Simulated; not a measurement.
A run of the program is set up as follows.

Contents of input.yaml:

```yaml
crystal:
  lattice:
    - [2.99455485, 0.0, 0.0]
    - [0.0, 2.99455485, 0.0]
    - [0.0, 0.0, 2.99455485]
  atoms:
    - { symbol: Ir, position: [0.5, 0.5, 0.5] }
    - { symbol: Al, position: [0.0, 0.0, 0.0] }
hamiltonian:
  xc: b3lyp
  pseudopotentials: { kind: paw }
kpoints:
  mp_grid: { grid: [5, 5, 5] }
scf:
  occupations: { method: fermi_dirac, width: 0.05 }
output:
  forces: true
  stress: true
  eigenvalues: true
  write_density: true
  write_potential: true
  elf: true
  volumetric_format: npy
relax:
  f_tol: 0.01
  max_steps: 40
  cell: { stress_tol: 0.05 }
```

Potentials or basis: built-in PAW.

Run with:

```console
$ dft run input.yaml --threads 2 --pin off --max-ram 5632MiB --backend cpu --events-out ev --progress --plain --runs-dir out
```

Question: Estimate the relaxed volume.

Answer: 13.67 Å³/atom.

Question: What does it give for the relaxed cell?

Answer: a = 3.013 Å, b = 3.013 Å, c = 3.013 Å, α = 90.00°, β = 90.00°, γ = 90.00°.

Question: What does it give for the band gap on the k mesh?

Answer: 1.84 eV, indirect (least direct gap 3.26 eV).

Final structure:
```cif
data_structure
_symmetry_space_group_name_H-M 'P 1'
_symmetry_Int_Tables_number 1
_cell_length_a 3.0128
_cell_length_b 3.0128
_cell_length_c 3.0128
_cell_angle_alpha 90.000
_cell_angle_beta 90.000
_cell_angle_gamma 90.000
_cell_volume 27.35
loop_
_atom_site_label
_atom_site_type_symbol
_atom_site_fract_x
_atom_site_fract_y
_atom_site_fract_z
_atom_site_occupancy
Ir1 Ir 0.50000 0.50000 0.50000 1
Al1 Al 0.00000 0.00000 0.00000 1
```

Caveat: odd divisions of the mesh miss points on the zone boundary, where band edges often lie, so the gap on the mesh can be too wide; the plane-wave basis is chosen anew once the cell has moved, so the energies of steps on either side of that aren't comparable; spin-orbit coupling is left out, which moves the levels of the heavy elements; the PAW data sets come from PBE, with cores solved anew for the run's functional, which leaves a small shift of forces and pressure. A k mesh can miss the band edges.

A run of the B3LYP cell relaxation behind this (2 atoms in its input) took 2.2 min on 2 threads of Intel Xeon at 2.5 GHz (Skylake/Cascade Lake), with a peak memory of 0.74 GiB. The host was shared, so the time is rough. The program was a development build.
